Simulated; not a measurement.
What strain does to Be2C (Fm-3m)

Be2C (Fm-3m) from a database of computed structures, relaxed with r2SCAN. Space group Fm-3m (No. 225), cubic; conventional cell a = 4.321 Å, 6.72 Å³ an atom. Around Be lie 4 C at 1.87 Å; around C lie 8 Be at 1.87 Å.

The axes x, y and z are those of this cell:
```xyz
3
Lattice="0.0000 2.1605 2.1605 2.1605 0.0000 2.1605 2.1605 2.1605 0.0000" Properties=species:S:1:pos:R:3 pbc="T T T"
Be    3.2407    3.2407    3.2407
Be    1.0802    1.0802    1.0802
C     0.0000    0.0000    0.0000
```

Unstrained: The PBE gap is indirect, 1.173 eV (Γ to X), below the direct gap of 4.147 eV at Γ. With r2SCAN the valence top lies at Γ and the conduction bottom at X, 1.531 eV higher; the smallest vertical gap, at Γ, is 4.648 eV. The HSE06 gap is indirect, 1.912 eV (Γ to X), below the direct gap of 5.144 eV at Γ. Meshes: PBE 10×10×10, r2SCAN 10×10×10, HSE06 8×8×8. Strains are changes of length per length. After each strain the atoms were relaxed again with r2SCAN in this cell and within any symmetry left, so distortions that break it or need a larger cell weren't tested; points keep the names that they have in the unstrained zone. Spin-unpolarised throughout; all numbers are computed.

Changes of the least gap in eV (an overlap counts as a negative gap):

| strain | volume change (%) | space group | PBE | r2SCAN | HSE06 | energy rise, r2SCAN (meV/atom) |
| --- | --- | --- | --- | --- | --- | --- |
| uniaxial +5.17 % along z | +5.2 | I4/mmm | -0.384 | -0.402 | -0.407 | 31.9 |
| uniaxial +3.98 % along y | +4.0 | I4/mmm | -0.299 | -0.313 | -0.317 | 19.2 |
| biaxial -2.97 % in x and y, z held | -5.9 | I4/mmm | -0.208 | -0.210 | -0.200 | 24.1 |
| epitaxial -4.98 % in the xy plane, free normal strain +0.24 % | -9.5 | I4/mmm | -0.381 | -0.388 | -0.370 | 70.4 |

Uniaxial +5.17 % along z, other directions held. HSE06: the gap goes from 1.912 to 1.505 eV (-0.407 eV); with r2SCAN the top three valence levels at Γ, degenerate before, become 2+1 from the top over 457 meV. Stress change with r2SCAN, compression positive: xx +0.17, yy +0.17, zz -28.47 GPa.

Uniaxial +3.98 % along y, other directions held. HSE06: the gap goes from 1.912 to 1.595 eV (-0.317 eV); the X points, equivalent before, split by 539 meV, and the conduction bottom lies at those like (0, 1/2, 1/2); with r2SCAN the top three valence levels at Γ, degenerate before, become 2+1 from the top over 349 meV. Stress change with r2SCAN, compression positive: xx +0.04, yy -22.39, zz +0.04 GPa.

Biaxial -2.97 % in x and y, z held. HSE06: the gap goes from 1.912 to 1.712 eV (-0.200 eV); with r2SCAN the top three valence levels at Γ, degenerate before, become 2+1 from the top over 283 meV. Stress change with r2SCAN, compression positive: xx +20.50, yy +20.50, zz +0.76 GPa.

Epitaxial -4.98 % in the xy plane, free normal strain +0.24 %. HSE06: the gap goes from 1.912 to 1.541 eV (-0.370 eV); with r2SCAN the top three valence levels at Γ, degenerate before, become 2+1 from the top over 535 meV. Stress change with r2SCAN, compression positive: xx +37.13, yy +37.13, zz -0.01 GPa.

The meshes of the hybrids are coarse, so their gaps aren't converged to the digits shown.

The splittings at Γ are without spin-orbit coupling, which regroups them where it is of like size.

Wall time of the runs with 3 atoms in the input: PBE single point (5 runs), 0.35 to 0.5 s each; r2SCAN single point (5 runs), 0.67 to 1.1 s each; HSE06 single point (5 runs), 12 to 16 s each. They ran on 4 threads of Arm Neoverse V2. Launch command: `dft run input.yaml --threads 4 --pin off --max-ram 4608MiB --backend cpu --events-out ev --progress --plain --runs-dir out`. This isn't a like-for-like benchmark. The hosts were shared with other jobs. The program was a development build.
